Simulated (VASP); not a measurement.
# Ta2CS2 (P-3m1) in VASP: a series of runs

Aim: see how the results for Ta2CS2 move with the level of theory and the settings. Levels: PBEsol+D3, SCAN+D3, PBE+TS, LDA, PBEsol. Tasks: equation of state, band structure, density of states.

Everything below comes from runs of VASP 6.6.1. Logs are shortened: lines on timing, memory, paths and dates and some standing lists are left out, and cuts for length are marked.

## 1. The structure

The structure is trigonal, space group P-3m1 (No. 164). Conventional cell: a = 3.287 Å, b = 3.287 Å, c = 8.824 Å, α = 90.00°, β = 90.00°, γ = 120.00°. Ta (site symmetry 3m) is surrounded by 3 C at 2.24 Å and 3 S at 2.48 Å. S (site symmetry 3m) has 3 Ta at 2.48 Å as nearest neighbours. C (site symmetry -3m) is surrounded by 6 Ta at 2.24 Å.

The cell comes from a database or a generator and needn't be the stable form of this composition.

## 2. Equation of state, PBEsol+D3

run.py reads:

```python
from ase.calculators.vasp import Vasp
from ase.eos import EquationOfState
from ase.io import Trajectory
from ase.io import read
from ase.units import GPa

atoms = read('Ta2CS2.cif', primitive_cell=True, subtrans_included=False)
calc = Vasp(
    directory='calc',
    xc='pbesol',
    pp='PBE',
    setups={'base': 'minimal', 'Ta': '_pv', 'C': '_s'},
    prec='Accurate',
    encut=200,
    ediff=1e-07,
    ismear=-4,
    sigma=0.1,
    lreal=False,
    lasph=True,
    nelm=60,
    algo='Normal',
    isif=2,
    lwave=False,
    lcharg=False,
    ivdw=11,
    kpts=[9, 9, 3],
    gamma=True,
    nelect=38.5,
)
atoms.calc = calc
cell = atoms.cell.copy()
volumes, energies = [], []
traj = Trajectory('eos.traj', 'w')
for x in [0.94, 0.96, 0.98, 1.0, 1.02, 1.04, 1.06]:
    atoms.set_cell(cell * x ** (1 / 3), scale_atoms=True)
    volumes.append(atoms.get_volume())
    energies.append(atoms.get_potential_energy())
    traj.write(atoms)
    print(f'{x:5.2f} {volumes[-1]:12.5f} {energies[-1]:14.6f}')

v0, e0, B = EquationOfState(volumes, energies, eos='birchmurnaghan').fit()
print(f'V0 = {v0:.4f} A^3, E0 = {e0:.6f} eV, B = {B / GPa:.2f} GPa')
```

Ta2CS2.cif reads:

```cif
data_Ta2CS2
_cell_length_a 3.28676452
_cell_length_b 3.28676452
_cell_length_c 8.82369465
_cell_angle_alpha 90.00000000
_cell_angle_beta 90.00000000
_cell_angle_gamma 120.00000000
_space_group_name_H-M_alt 'P-3m1'
_space_group_name_Hall '-P 3 2"'
_space_group_IT_number 164
loop_
_space_group_symop_operation_xyz
'x,y,z'
'-x,-y,-z'
'-y,x-y,z'
'y,-x+y,-z'
'-x+y,-x,z'
'x-y,x,-z'
'y,x,-z'
'-y,-x,z'
'x-y,-y,-z'
'-x+y,y,z'
'-x,-x+y,-z'
'x,x-y,z'
loop_
_atom_site_label
_atom_site_type_symbol
_atom_site_symmetry_multiplicity
_atom_site_Wyckoff_symbol
_atom_site_fract_x
_atom_site_fract_y
_atom_site_fract_z
_atom_site_occupancy
Ta1 Ta 2 d 0.3333333333 0.6666666667 0.1341749200 1
S1 S 2 d 0.6666666667 0.3333333333 0.3158806600 1
C1 C 1 a 0.0000000000 0.0000000000 0.0000000000 1
```

Potentials or basis: VASP PAW PBE potentials, release 64 (Ta_pv, S, C_s).

Started as:

```console
python run.py
```

The log of the run:

```text
0.94     77.59722     -45.829376
 0.96     79.24822     -45.983584
 0.98     80.89922     -46.087948
 1.00     82.55023     -46.156614
 1.02     84.20123     -46.184104
 1.04     85.85224     -46.177614
 1.06     87.50324     -46.136901
V0 = 84.6764 A^3, E0 = -46.185736 eV, B = 172.23 GPa
```

OUTCAR:

```text
ENCUT = 200.000000
   NELECT = 38.500000
   EDIFF = 1.00e-07
   GGA = PS
   PREC = Accurate
   ISIF = 2
   ISMEAR = -4
   NELM = 60
   IVDW = 11
   LASPH = .TRUE.
   LREAL = .FALSE.
 IVDW          = 11

 ion  position               nearest neighbor table
   1  0.333  0.667  0.134-   5 2.28   5 2.28   5 2.28   3 2.53   3 2.53   3 2.53   2 3.09   2 3.09
                             2 3.09
   2  0.667  0.333  0.866-   5 2.28   5 2.28   5 2.28   4 2.53   4 2.53   4 2.53   1 3.09   1 3.09
                             1 3.09
   3  0.667  0.333  0.316-   1 2.53   1 2.53   1 2.53
   4  0.333  0.667  0.684-   2 2.53   2 2.53   2 2.53
   5  0.000  0.000  0.000-   1 2.28   2 2.28   1 2.28   2 2.28   2 2.28   1 2.28

  LATTYP: Found a hexagonal cell.
 ALAT       =     3.3512272489
 C/A-ratio  =     2.6846141840

  Lattice vectors:

 A1 = (   3.3512272489,   0.0000000000,   0.0000000000)
 A2 = (  -1.6756136244,   2.9022479314,   0.0000000000)
 A3 = (   0.0000000000,   0.0000000000,   8.9967522063)

Analysis of symmetry for initial positions (statically):
=====================================================================
 Subroutine PRICEL returns:
 Original cell was already a primitive cell.

 Routine SETGRP: Setting up the symmetry group for a
 hexagonal supercell.

 Subroutine GETGRP returns: Found 12 space group operations
 (whereof 12 operations were pure point group operations)
 out of a pool of 24 trial point group operations.

The static configuration has the point symmetry D_3d.

Analysis of symmetry for dynamics (positions and initial velocities):
=====================================================================
 Subroutine PRICEL returns:
 Original cell was already a primitive cell.

 Routine SETGRP: Setting up the symmetry group for a
 hexagonal supercell.

 Subroutine GETGRP returns: Found 12 space group operations
 (whereof 12 operations were pure point group operations)
 out of a pool of 24 trial point group operations.

The dynamic configuration has the point symmetry D_3d.

 Subroutine INISYM returns: Found 12 space group operations
 (whereof 12 operations are pure point group operations),
 and found     1 'primitive' translations

----------------------------------------------------------------------------------------

                                     Primitive cell

  volume of cell :      87.5032

  direct lattice vectors                    reciprocal lattice vectors
     3.351227249  0.000000000  0.000000000     0.298398147  0.172280250  0.000000000
    -1.675613624  2.902247931  0.000000000     0.000000000  0.344560501  0.000000000
     0.000000000  0.000000000  8.996752206     0.000000000  0.000000000  0.111151222

  length of vectors
     3.351227249  3.351227249  8.996752206     0.344560501  0.344560501  0.111151222

  position of ions in fractional coordinates (direct lattice)
     0.333333333  0.666666667  0.134174920
     0.666666667  0.333333333  0.865825080
     0.666666667  0.333333333  0.315880660
     0.333333333  0.666666667  0.684119340
     0.000000000  0.000000000  0.000000000

  ion indices of the primitive-cell ions
   primitive index   ion index
                 1           1
                 2           2
                 3           3
                 4           4
                 5           5

----------------------------------------------------------------------------------------

 KPOINTS: KPOINTS created by Atomic Simulation Env

Automatic generation of k-mesh.
 Grid dimensions read from file:
 generate k-points for:    9    9    3

 Generating k-lattice:

  Cartesian coordinates                     Fractional coordinates (reciprocal lattice)
     0.033155350  0.019142250  0.000000000     0.111111111 -0.000000000  0.000000000
     0.000000000  0.038284500  0.000000000     0.000000000  0.111111111  0.000000000
     0.000000000  0.000000000  0.037050407     0.000000000  0.000000000  0.333333333

  Length of vectors
     0.038284500  0.038284500  0.037050407

  Shift w.r.t. Gamma in fractional coordinates (k-lattice)
     0.000000000  0.000000000  0.000000000

 TETIRR: Found    321 inequivalent tetrahedra from     1458

 Subroutine IBZKPT returns following result:
 ===========================================

 Found     31 irreducible k-points:

 Following reciprocal coordinates:
            Coordinates               Weight
  0.000000  0.000000  0.000000      1.000000
  0.111111 -0.000000  0.000000      6.000000
  0.222222  0.000000  0.000000      6.000000
  0.333333  0.000000  0.000000      6.000000
  0.444444  0.000000  0.000000      6.000000
  0.111111  0.111111  0.000000      6.000000
[... 16 lines left out ...]
  0.222222  0.111111  0.333333     12.000000
 -0.111111  0.333333  0.333333     12.000000
 [... further k-points ...]
   k-points           NKPTS =     31   k-points in BZ     NKDIM =     31   number of bands    NBANDS=     23
   number of dos      NEDOS =    301   number of ions     NIONS =      5
   total plane-waves  NPLWV =  10752
   dimension x,y,z NGX =    16 NGY =   16 NGZ =   42
   dimension x,y,z NGXF=    32 NGYF=   32 NGZF=   84
   ions per type =               2   2   1
   NGX,Y,Z   is equivalent  to a cutoff of   7.94,  7.94,  7.76 a.u.
   NGXF,Y,Z  is equivalent  to a cutoff of  15.87, 15.87, 15.52 a.u.
 SYSTEM =  unknown system
   PREC   = accura    normal or accurate (medium, high low for compatibility)
   ISTART =      0    job   : 0-new  1-cont  2-samecut
   ICHARG =      2    charge: 1-file 2-atom 10-const
   ISPIN  =      1    spin polarized calculation?
   LNONCOLLINEAR =      F non collinear calculations
   LSORBIT =      F    spin-orbit coupling
   LASPH  =      T    aspherical Exc in radial PAW
   ENCUT  =  200.0 eV  14.70 Ry    3.83 a.u.   3.86  3.86 10.37*2*pi/ulx,y,z
   NELM   =     60;   NELMIN=  2; NELMDL=  0     # of ELM steps
   EDIFF  = 0.1E-06   stopping-criterion for ELM
   LREAL  =      F    real-space projection
   EDIFFG = 0.1E-05   stopping-criterion for IOM
   NSW    =      0    number of steps for IOM
   IBRION =     -1    ionic relax: 0-MD 1-quasi-New 2-CG
   NFREE  =      0    steps in history (QN), initial steepest desc. (CG)
   ISIF   =      2    stress and relaxation
   ISYM   =      2    0-nonsym 1-usesym 2-fastsym
   POTIM  = 0.5000    time-step for ionic-motion
   TEBEG  =    0.0;   TEEND  =   0.0 temperature during run
   PSTRESS=    0.0 pullay stress
   NELECT =      38.5000    total number of electrons
   NUPDOWN=      -1.0000    fix difference up-down
   EMIN   =  10.00;   EMAX   =-10.00  energy-range for DOS
   EFERMI =   0.00;   METHOD = LEGACY
   ISMEAR =    -4;   SIGMA  =   0.10  broadening in eV -4-tet -1-fermi 0-gaus
   EFERMI_NEDOS =   21; number of points for ismear=-14 and -15
   IALGO  =     38    algorithm
   IMIX   =      4    mixing-type and parameters
     AMIX     =   0.40;   BMIX     =  1.00
     AMIX_MAG =   1.60;   BMIX_MAG =  1.00
  volume/ion in A,a.u.               =      17.50       118.10
  Fermi-wavevector in a.u.,A,eV,Ry     =   1.245146  2.352985 21.094325  1.550389
  Thomas-Fermi vector in A             =   2.379381
   LORBIT       =      0    0 simple, 1 ext, 2 COOP (PROOUT), +10 PAW based schemes
   GGA     = PS    functional components
   LHFCALC =     F    Hartree Fock is set to
   AEXX    =    0.0000 exact exchange contribution
   IVDW    =    11    specifies the selected vdW correction
   LEPSILON=     F    determine dielectric tensor
   LRPA    =     F    only Hartree local field effects (RPA)
 non-spin polarized calculation
 Fermi weights with tetrahedron method witout Bloechl corrections
  energy-cutoff  :      200.00
  volume of cell :       87.50
 maximum number of plane-waves:       576
   NGX =  7   NGY =  7   NGZ = 21

 number of electron      38.5000002 magnetization

 Free energy of the ion-electron system (eV)
  ---------------------------------------------------
  ext. energy  EPLUGINS =         0.00000000
  ---------------------------------------------------
  free energy    TOTEN  =       -45.12111830 eV

  energy without entropy =      -45.12111830  energy(sigma->0) =      -45.12111830

 E-fermi :   5.5993     XC(G=0): -10.9606

 val. band max:        6.0897094016   @ k =   0.3333   0.3333   0.3333
 cond. band min:       5.3329975351   @ k =   0.2222   0.2222   0.0000
 fundamental gap:     -0.7567118665
 Fermi energy:         5.5993152333

 k-point     1 :       0.0000    0.0000    0.0000
  band No.  band energies     occupation
      1     -30.0516      2.00000
      2     -29.7694      2.00000
      3     -29.7694      2.00000
      4     -29.7082      2.00000
      5     -29.7082      2.00000
      6     -29.6917      2.00000
[... 15 lines left out ...]
     22       7.0046      0.00000
     23       7.0047      0.00000
[... 575 lines left out ...]
      1     -30.0256      2.00000
      2     -29.9643      2.00000
      3     -29.8690      2.00000
      4     -29.7991      2.00000
      5     -29.7477      2.00000
      6     -29.6867      2.00000
[... 15 lines left out ...]
     22       7.3996      0.00000
     23       8.0165      0.00000

 [... further k-points ...]

------------------------ aborting loop because EDIFF is reached ----------------------------------------

 Edisp (eV)   -1.01578

 E8    (eV) :    -0.6234

  FORCE on cell =-STRESS in cart. coord.  units (eV):
  Direction    XX          YY          ZZ          XY          YZ          ZX
  --------------------------------------------------------------------------------------
  -------------------------------------------------------------------------------------
  Total      -8.15801    -8.15801    -8.33102    -0.00000     0.00000    -0.00000
  in kB    -149.37254  -149.37254  -152.54022    -0.00000     0.00000    -0.00000
  external pressure =     -150.43 kB  Pullay stress =        0.00 kB

 VOLUME and BASIS-vectors are now :
 -----------------------------------------------------------------------------
  energy-cutoff  :      200.00
  volume of cell :       87.50
      direct lattice vectors                 reciprocal lattice vectors
     3.351227249  0.000000000  0.000000000     0.298398147  0.172280250  0.000000000
    -1.675613624  2.902247931  0.000000000     0.000000000  0.344560501  0.000000000
     0.000000000  0.000000000  8.996752206     0.000000000  0.000000000  0.111151222

 POSITION                                       TOTAL-FORCE (eV/Angst)
 -----------------------------------------------------------------------------------
     -0.00000      1.93483      1.20714        -0.000000      0.000000     -1.393285
      1.67561      0.96742      7.78961         0.000000      0.000000      1.393285
      1.67561      0.96742      2.84190        -0.000000      0.000000     -0.598753
     -0.00000      1.93483      6.15485         0.000000     -0.000000      0.598753
      0.00000      0.00000      0.00000        -0.000000      0.000000     -0.000000
 -----------------------------------------------------------------------------------
    total drift:                               -0.000000      0.000000     -0.000000

  FREE ENERGIE OF THE ION-ELECTRON SYSTEM (eV)
  ---------------------------------------------------
  free  energy   TOTEN  =       -46.1369012519 eV

  energy  without entropy=      -46.1369012519  energy(sigma->0) =      -46.13690125
```

INCAR:

```text
ENCUT = 200.000000
NELECT = 38.500000
SIGMA = 0.100000
EDIFF = 1.00e-07
ALGO = Normal
GGA = PS
PREC = Accurate
ISIF = 2
ISMEAR = -4
NELM = 60
IVDW = 11
LASPH = .TRUE.
LCHARG = .FALSE.
LWAVE = .FALSE.
LREAL = .FALSE.
```

Wall time 96 s (1 thread of Intel Xeon Platinum 8488C (Sapphire Rapids), shared host); peak memory 0.14 GiB.

The run converged, but a check on its numbers failed (symmetry, net force, bounds or a known fault of this set-up), so they aren't taken as properties of the crystal.

Caveat: the cell is charged against a uniform background, so pressure and absolute levels hang on convention; the cutoff lies under the usual one of these potentials, so the numbers hold a large basis-set error; the PAW data sets were made with another functional, which shifts forces and pressure a little.

## 3. Band structure, SCAN+D3

INCAR reads:

```
  ALGO = Normal
  EDIFF = 1E-7
  ENCUT = 500
  ISIF = 2
  ISMEAR = 0
  IVDW = 11
  LASPH = True
  LCHARG = False
  LMAXMIX = 4
  LMIXTAU = True
  LREAL = False
  LWAVE = False
  METAGGA = SCAN
  NBANDS = 21
  NELM = 80
  PREC = Accurate
  SIGMA = 0.05
```

Ta2CS2.cif is that of step 2.

KPOINTS reads:

```
k-points
0
Gamma
  9 9 3
```

POSCAR reads:

```
Ta S  C 
 1.0000000000000000
     3.2867645200000002    0.0000000000000000    0.0000000000000000
    -1.6433822599999994    2.8464215705773670    0.0000000000000000
     0.0000000000000000    0.0000000000000000    8.8236946500000002
 Ta  S   C  
   2   2   1
Cartesian
 -0.0000000001643379  1.8976143804797920  1.1839185237681780
  1.6433822601643389  0.9488071900975751  7.6397761262318227
  1.6433822601643384  0.9488071900975749  2.7872344896804688
 -0.0000000001643378  1.8976143804797923  6.0364601603195318
  0.0000000000000000  0.0000000000000000  0.0000000000000000
```

KPOINTS_OPT reads:

```
path GMKGALHA,LM,KH
15
line-mode
reciprocal
 0.0000000000  0.0000000000  0.0000000000  G
 0.5000000000  0.0000000000  0.0000000000  M

 0.5000000000  0.0000000000  0.0000000000  M
 0.3333333333  0.3333333333  0.0000000000  K

 0.3333333333  0.3333333333  0.0000000000  K
 0.0000000000  0.0000000000  0.0000000000  G

 0.0000000000  0.0000000000  0.0000000000  G
 0.0000000000  0.0000000000  0.5000000000  A

 0.0000000000  0.0000000000  0.5000000000  A
 0.5000000000  0.0000000000  0.5000000000  L

 0.5000000000  0.0000000000  0.5000000000  L
 0.3333333333  0.3333333333  0.5000000000  H

 0.3333333333  0.3333333333  0.5000000000  H
 0.0000000000  0.0000000000  0.5000000000  A

 0.5000000000  0.0000000000  0.5000000000  L
 0.5000000000  0.0000000000  0.0000000000  M

 0.3333333333  0.3333333333  0.0000000000  K
 0.3333333333  0.3333333333  0.5000000000  H
```

Potentials or basis: VASP PAW PBE potentials, release 54 (Ta, S, C).

Started as:

```console
ase convert -i cif -o vasp Ta2CS2.cif POSCAR
cat potpaw_PBE.54/Ta/POTCAR potpaw_PBE.54/S/POTCAR potpaw_PBE.54/C/POTCAR > POTCAR
mpirun -np 1 vasp_std > vasp.out
```

It took 4.8 min on 1 thread of Intel Xeon Platinum 8488C (Sapphire Rapids), shared host; peak memory 0.25 GiB.

It converged, with:

```
Free energy                : -168.0408 eV
Pressure                   : -3.8 GPa
Largest force              : 0.309 eV/Å
Band gap along the path    : none (metal or under the smearing width)
Dispersion energy per atom : -0.087 eV
```

Forces on the atoms (eV/Å):
```
Ta   0.000  0.000 -0.309
Ta   0.000  0.000  0.309
S    0.000  0.000 -0.099
S    0.000  0.000  0.099
C    0.000  0.000  0.000
```

Levels at the corners of the path, in eV from the Fermi level:
| point | band 11 | band 12 | band 13 | band 14 | band 15 | band 16 |
| --- | --- | --- | --- | --- | --- | --- |
| Γ | -0.65 | -0.65 | -0.23 | -0.23 | 0.01 | 2.04 |
| M | -2.47 | -2.18 | -1.71 | 1.97 | 2.61 | 3.22 |
| M | -2.47 | -2.18 | -1.71 | 1.97 | 2.61 | 3.22 |
| K | -3.42 | -3.42 | 1.04 | 1.04 | 1.04 | 3.30 |
| K | -3.42 | -3.42 | 1.04 | 1.04 | 1.04 | 3.30 |
| Γ | -0.65 | -0.65 | -0.23 | -0.23 | 0.01 | 2.04 |
| Γ | -0.65 | -0.65 | -0.23 | -0.23 | 0.01 | 2.04 |
| A | -0.64 | -0.64 | -0.29 | -0.29 | 0.38 | 2.04 |
| A | -0.64 | -0.64 | -0.29 | -0.29 | 0.38 | 2.04 |
| L | -2.64 | -2.12 | -1.61 | 1.91 | 2.61 | 3.16 |
| L | -2.64 | -2.12 | -1.61 | 1.91 | 2.61 | 3.16 |
| H | -3.47 | -3.47 | 1.08 | 1.08 | 1.30 | 3.29 |
| H | -3.47 | -3.47 | 1.08 | 1.08 | 1.30 | 3.29 |
| A | -0.64 | -0.64 | -0.29 | -0.29 | 0.38 | 2.04 |
| L | -2.64 | -2.12 | -1.61 | 1.91 | 2.61 | 3.16 |
| M | -2.47 | -2.18 | -1.71 | 1.97 | 2.61 | 3.22 |
| K | -3.42 | -3.42 | 1.04 | 1.04 | 1.04 | 3.30 |
| H | -3.47 | -3.47 | 1.08 | 1.08 | 1.30 | 3.29 |

Caveat: the PAW data sets were made with another functional, which shifts forces and pressure a little; spin-orbit coupling is left out, which moves the levels of the heavy elements.

(Continued in part 2 of 2.)
